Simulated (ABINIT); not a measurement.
Runs of ABINIT 10.8.3 (patched build) on Ta2C. The structure is trigonal, space group P-3m1 (No. 164). The conventional cell has a = 3.106 Å, b = 3.106 Å, c = 4.946 Å, α = 90.00°, β = 90.00°, γ = 120.00°. Ta (site symmetry 3m) is surrounded by 3 C at 2.18 Å. Around C (site symmetry -3m) lie 6 Ta at 2.18 Å. 

```csv
level,gap on the mesh (eV),pressure (GPa),largest force (eV/Å)
RPBE,none,(a),0.33
AM05,none,-4.5,0.04
BLYP,none,12.2,0.54
revPBE,none,6.4,0.30
SCAN,none,(c),(b)
r2SCAN,none,1.9,0.30
PW91,none,3.7,0.24
WC,none,-2.1,0.09
PBE,none,3.7,0.22
PBEsol,none,-3.2,0.04
LDA,none,-8.3,0.11
```

Alike in all rows: task single point; potentials or basis JTH PAW PBE v2.0; no spin polarisation; cell as given; k mesh 10 × 10 × 6; cutoff (eV) 626; smearing fermi-dirac 0.05 eV.

Problem. Estimate the missing entries.

Solution. (a) 7.4; (b) 0.19; (c) -3.9.

Caveats: the PAW data sets were made with another functional, which shifts forces and pressure a little (some runs).

A k mesh can miss the band edges, and the runs leave out spin-orbit coupling on Ta.

A gap of «none» marks a metal or a gap under the smearing width.

Time and hardware: 11 timed runs behind this (inputs of 3 atoms) took 85 s to 5.1 min of wall time each (median 95 s), on one thread of Arm Neoverse V1. For example: LDA single point, 85 s; PBE single point, 90 s; PBEsol single point, 97 s; r2SCAN single point, 5.1 min. This isn't a like-for-like benchmark. The hosts were shared with other jobs, which can slow a run.
